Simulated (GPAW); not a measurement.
The system is ZrS.

```xyz
2
Lattice="0.0000 2.6250 2.6250 2.6250 0.0000 2.6250 2.6250 2.6250 0.0000" Properties=species:S:1:pos:R:3 pbc="T T T"
Zr    0.0000    0.0000    0.0000
S     2.6250    2.6250    2.6250
```

* Program: GPAW 26.7.0
* Task: relaxation of cell and atoms
* Functional: BLYP
* Potentials or basis: PAW data sets generated in the run's folder for this functional
* Cutoff: 600 eV
* Basis: pw
* k mesh: 9 × 9 × 9
* Occupations: fermi-dirac, width 0.05 eV
* Spin: no spin polarisation

At the start: pressure 4.5 GPa; volume 18.09 Å³/atom.

Where does the relaxation end?

Over 3 steps the energy falls by 9.7 meV/atom and the volume is 18.74 Å³/atom (+3.6 %); space group Fm-3m (No. 225, to 0.05 Å).

The path:
| step | energy change (eV) | largest force (eV/Å) | pressure (GPa) | volume (Å³) |
| --- | --- | --- | --- | --- |
| 1 | 0.0000 | 0.0000 | 4.55 | 36.18 |
| 2 | -0.0100 | 0.0000 | 3.09 | 36.58 |
| 3 | -0.0195 | 0.0000 | 0.13 | 37.47 |

Final structure:
```
CELL_PARAMETERS angstrom
0.00000 2.65600 2.65600
2.65600 0.00000 2.65600
2.65600 2.65600 0.00000
ATOMIC_POSITIONS crystal
Zr 0.00000 0.00000 0.00000
S 0.50000 0.50000 0.50000
```

Caveat: the real-space grid changes only in steps as the cell moves.

The BLYP cell relaxation behind this (2 atoms in its input) took 45 s (wall time) on one thread of Intel Xeon 6975P-C (Granite Rapids). The host was shared with other jobs.
